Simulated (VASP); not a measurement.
Crystal: KFeF3.

```
Fe K F
1.0
     4.11980    0.00000    0.00000
     0.00000    4.11980    0.00000
     0.00000    0.00000    4.11980
Fe K F
1 1 3
Direct
  0.00000 0.00000 0.00000
  0.50000 0.50000 0.50000
  0.00000 0.00000 0.50000
  0.00000 0.50000 0.00000
  0.50000 0.00000 0.00000
```

```yaml
Program: VASP 6.6.1
Task: relaxation of cell and atoms
Functional: PBE
Potentials_or_basis: VASP PAW PBE potentials, release 64 (Fe, K_sv, F)
Cutoff: 600 eV
k_mesh: 5 × 5 × 5
Occupations: fermi-dirac, width 0.05 eV
Spin: collinear spin, ferromagnetic start
Starting_moments: "[3.0, 0.0, 0.0, 0.0, 0.0] μB"
```

At the start: pressure 2.0 GPa; volume 13.98 Å³/atom.

Question: Where does the relaxation end?

Answer: Over 3 steps the energy falls by 2.4 meV/atom and the volume is 14.38 Å³/atom (+2.8 %); space group Pm-3m (No. 221, to 0.05 Å); moment 4.00 μB per cell.

The path:
```
step  energy change (eV)  largest force (eV/Å)  pressure (GPa)  volume (Å³)
   1              0.0000                0.0000            2.03        69.92
   2             -0.0120                0.0000            0.15        71.73
   3             -0.0120                0.0000            0.00        71.89
```

Final structure:
```
Fe K F
1.0
     4.15807    0.00000    0.00000
     0.00000    4.15807    0.00000
     0.00000    0.00000    4.15807
Fe K F
1 1 3
Direct
  0.00000 0.00000 0.00000
  0.50000 0.50000 0.50000
  0.00000 0.00000 0.50000
  0.00000 0.50000 0.00000
  0.50000 0.00000 0.00000
```

Caveat: a cell with one magnetic atom can't hold antiferromagnetic order, which such compounds often take.

Run time: the PBE cell relaxation behind this (5 atoms in its input) took 77 s on one MPI rank of Intel Xeon 6975P-C (Granite Rapids). Command: `mpirun -np 1 vasp_std > vasp.out`. The host was shared with other jobs.
